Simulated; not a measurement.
Relaxing Fe₂C

Theory: DFT PBEsol, scalar-relativistic, plane waves, PAW. Settings: 420 eV cutoff, 8×8×12 k-mesh, Gaussian smearing of 0.10 eV, collinear spin.

What was changed in Co2C: Co → Fe on all its sites, cell and atoms relaxed.

Command:

```bash
dft run input.yaml --threads 1 --pin off --max-ram 2560MiB --backend cpu --events-out ev --progress --plain --runs-dir out
```

Input:

```yaml
crystal:
  lattice:
    - [4.2444478514, 0.0, 0.0]
    - [0.0, 4.59307905, 0.0]
    - [0.0, 0.0, 2.7873831713]
  atoms:
    - { symbol: Fe, position: [0.7517227199, 0.6523467605, 0.0], spin: 1.58 }
    - { symbol: Fe, position: [0.2517227199, 0.8476532395, 0.5], spin: 1.58 }
    - { symbol: Fe, position: [0.2482772801, 0.3476532395, 0.0], spin: 1.58 }
    - { symbol: Fe, position: [0.7482772801, 0.1523467605, 0.5], spin: 1.58 }
    - { symbol: C, position: [0.0, 0.0, 0.0] }
    - { symbol: C, position: [0.5, 0.5, 0.5] }
basis:
  ecutwfc: 420
kpoints:
  mp_grid: { grid: [8, 8, 12] }
hamiltonian:
  xc: pbesol
scf:
  occupations: { method: gaussian, width: 0.1 }
output:
  forces: true
  stress: true
  eigenvalues: true
  populations: true
magnetization:
  spin_polarized: true
relax:
  adjacent_minimum: "off"
  f_tol: 0.01
  max_steps: 60
  cell: { stress_tol: 0.1 }
```

F is the free energy. Steps run on the plane waves of an earlier cell, but the last one, and at times one on the way, on a freshly chosen basis, so a repeated geometry can differ a little in energy.

Steps:

```csv
step,F − F(1) (eV),largest force component (eV/Å),V (Å³/atom),P (GPa)
1,0.0000,0.023,9.057,-0.16
2,-0.0001,0.017,9.053,-0.06
3,-0.0002,0.003,9.051,0.00
4,-0.0002,0.003,9.051,0.00
```

Relaxed structure:

```xyz
6
Lattice="4.2420 0.0000 0.0000 0.0000 4.5962 0.0000 0.0000 0.0000 2.7854" Properties=species:S:1:pos:R:3 pbc="T T T"
Fe    3.1900    3.0001    0.0000
Fe    1.0690    3.8942    1.3927
Fe    1.0520    1.5961    0.0000
Fe    3.1730    0.7020    1.3927
C     0.0000    0.0000    0.0000
C     2.1210    2.2981    1.3927
```

It takes space group Pnnm (No. 58, orthorhombic). Conventional cell: a = 4.242 Å, b = 4.596 Å, c = 2.785 Å, α = 90.00°, β = 90.00°, γ = 90.00°. Fe (site symmetry m) has 3 C at 1.89 to 1.91 Å as nearest neighbours. Around C (site symmetry 2/m) lie 6 Fe at 1.89 to 1.91 Å.

The run converged. Time: 4.3 min on 1 thread of Arm Neoverse V1, with other jobs on the host, peak memory 0.85 GiB.